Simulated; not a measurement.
**Be3N2: convergence with k mesh**

Input of the first run (k mesh 3 × 3 × 2); the others differ in this setting and in those tied to it:

input.yaml

```yaml
crystal:
  lattice:
    - [2.817777714, 0.0, 0.0]
    - [-1.408888857, 2.4402670826, 0.0]
    - [0.0, 0.0, 4.667022]
  atoms:
    - { symbol: "N", position: [0.6666666667, 0.3333333333, 0.252942] }
    - { symbol: "N", position: [0.3333333333, 0.6666666667, 0.747058] }
    - { symbol: Be, position: [0.3333333333, 0.6666666667, 0.350367] }
    - { symbol: Be, position: [0.6666666667, 0.3333333333, 0.649633] }
    - { symbol: Be, position: [0.0, 0.0, 0.0] }
hamiltonian:
  xc: pbesol
  pseudopotentials: { kind: paw }
kpoints:
  mp_grid: { grid: [3, 3, 2] }
scf:
  occupations: { method: cold, width: 0.05 }
output:
  forces: true
  stress: true
  eigenvalues: true
```

Potentials or basis: built-in PAW.

Launch:

```sh
$ dft run input.yaml --threads 2 --pin off --max-ram 5632MiB --backend cpu --events-out ev --progress --plain --runs-dir out
```

The cell comes from a database or a generator and needn't be the stable form of this composition.

Hardware: 2 threads of Arm Neoverse N1, on a shared host.

| k mesh | energy less the tightest run, at zero smearing (meV/atom) | pressure (GPa) | largest force (eV/Å) | gap on the mesh (eV) | SCF cycles | CPU time (s) | peak memory (GiB) |
| --- | --- | --- | --- | --- | --- | --- | --- |
| 3 × 3 × 2 | 40.77 | -3.50 | 0.155 | 4.988 | 6 | 0.81 | 0.24 |
| 4 × 4 × 2 | 5.83 | -3.59 | 0.016 | 4.217 | 6 | 0.91 | 0.24 |
| 5 × 5 × 3 | 2.29 | -3.51 | 0.016 | 4.314 | 6 | 1 | 0.25 |
| 6 × 6 × 3 | 0.98 | -3.48 | 0.023 | 4.380 | 6 | 1.2 | 0.25 |
| 8 × 8 × 4 | -0.02 | -3.48 | 0.025 | 4.202 | 6 | 1.9 | 0.27 |
| 10 × 10 × 5 | 0.02 | -3.48 | 0.025 | 4.216 | 6 | 2.7 | 0.29 |
| 12 × 12 × 7 | 0.00 | -3.48 | 0.025 | 4.192 | 6 | 4.8 | 0.31 |
| 15 × 15 × 8 | 0.00 | -3.48 | 0.025 | 4.144 | 6 | 7.8 | 0.33 |
| 18 × 18 × 9 | 0.00 | -3.48 | 0.025 | 4.171 | 6 | 12 | 0.37 |

Against the tightest run, the energy stays within 1 meV/atom from 6 × 6 × 3 on; the pressure stays within 0.1 GPa from 5 × 5 × 3 on; the largest force stays within 0.005 eV/Å from 6 × 6 × 3 on. Not settled before the last step: the gap on the mesh (to 0.01 eV). Meshes of other sizes hit other points, so gaps and Fermi surfaces needn't settle smoothly. The tightest run that finished is the yardstick and may itself not be fully converged.

Caveat, for the tightest run too: odd divisions of the mesh miss points on the zone boundary, where band edges often lie, so the gap on the mesh can be too wide; the pressure holds a Pulay correction of +0.6 GPa for the finite cutoff; the PAW data sets come from PBE, with cores solved anew for the run's functional, which leaves a small shift of forces and pressure.
